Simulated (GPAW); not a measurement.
Crystal: SiC (Moissanite).

```
CELL_PARAMETERS angstrom
3.07600 0.00000 0.00000
-1.53800 2.66389 0.00000
0.00000 0.00000 5.04800
ATOMIC_POSITIONS crystal
Si 0.66667 0.33333 0.50000
Si 0.33333 0.66667 0.00000
C 0.66667 0.33333 0.88500
C 0.33333 0.66667 0.38500
```

```yaml
Program: GPAW 26.7.0
Task: relaxation of cell and atoms
Functional: PBEsol
Potentials_or_basis: PAW data sets generated in the run's folder for this functional
Cutoff: 800 eV
Basis: pw
k_mesh: 7 × 7 × 4
Occupations: fermi-dirac, width 0.05 eV
Spin: no spin polarisation
```

At the start: pressure 1.5 GPa; volume 10.34 Å³/atom.

Task: How do energy, volume and symmetry change on relaxing?

Result: Over 6 steps the energy falls by 9.4 meV/atom and the volume is 10.39 Å³/atom (+0.5 %); space group P6_3mc (No. 186, to 0.05 Å).

Step by step:
```tsv
step	energy change (eV)	largest force (eV/Å)	pressure (GPa)	volume (Å³)
1	0.0000	0.7587	1.47	41.36
2	-0.0267	0.4134	1.03	41.41
3	-0.0370	0.0455	0.59	41.47
4	-0.0372	0.0019	0.52	41.48
5	-0.0373	0.0141	0.39	41.51
6	-0.0376	0.0172	0.04	41.57
```

Final structure:
```
CELL_PARAMETERS angstrom
3.08186 0.00000 0.00000
-1.54093 2.66897 0.00000
0.00000 0.00000 5.05441
ATOMIC_POSITIONS crystal
Si 0.66667 0.33333 0.50446
Si 0.33333 0.66667 0.00446
C 0.66667 0.33333 0.88054
C 0.33333 0.66667 0.38054
```

Caveat: the real-space grid changes only in steps as the cell moves.

Time and hardware: the PBEsol cell relaxation behind this (4 atoms in its input) took 2.4 min on one thread of Intel Xeon Platinum 8488C (Sapphire Rapids). The host was shared, so the time is rough.
